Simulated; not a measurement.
**Migration of Li in SnS**

These are results of DFT PBE, scalar-relativistic, plane waves, PAW, not measurements. Settings: 420 eV cutoff, 3×3×2 k-mesh, shifted by half a step, Gaussian smearing of 0.02 eV, no spin polarisation.

Host crystal, relaxed:

```yaml
crystal:
  lattice:
    - [11.44744, 0.00000, 0.00000]
    - [0.00000, 4.02226, 0.00000]
    - [0.00000, 0.00000, 4.45657]
  atoms:
    - { symbol: Sn, position: [0.62153, 0.25000, 0.36950] }
    - { symbol: Sn, position: [0.37847, 0.75000, 0.63050] }
    - { symbol: Sn, position: [0.87847, 0.75000, 0.86950] }
    - { symbol: Sn, position: [0.12153, 0.25000, 0.13050] }
    - { symbol: S, position: [0.34985, 0.25000, 0.02261] }
    - { symbol: S, position: [0.65015, 0.75000, 0.97739] }
    - { symbol: S, position: [0.15015, 0.75000, 0.52261] }
    - { symbol: S, position: [0.84985, 0.25000, 0.47739] }
```

In a supercell of 16 host sites, interstitial Li hops to an equivalent place, moving 2.25 Å between the relaxed ends. Climbing-image nudged elastic band at fixed cell with images 0 (start) to 6 (end), the path measured over all atoms, converged to 0.05 eV/Å; the order of the saddle wasn't checked, and the small cell leaves errors of about a tenth of an eV.

Supercell rows in host cell vectors: 0 -1 -1; 0 -1 1; -1 0 0. Li was set at (0.042, 0.250, 0.650) of the host cell.

At the relaxed start Li has 1 S at 2.32 Å, 1 S at 2.44 Å, 1 S at 2.45 Å, 1 Sn at 2.76 Å, 1 Sn at 2.83 Å.

A cell with an odd number of electrons and no spin polarisation is a metal by construction and may be lower with spin.

(1) What barrier does the band give, and what surrounds the atom at the top?

Answers

(1) 0.13 eV at image 3, where Li has 2 S at 2.27 Å, 2 Sn at 2.99 Å, 2 Sn at 3.19 Å.

Cost: 1 run of about 20 core-minutes, on Intel Xeon Platinum 8488C (Sapphire Rapids) (shared hosts).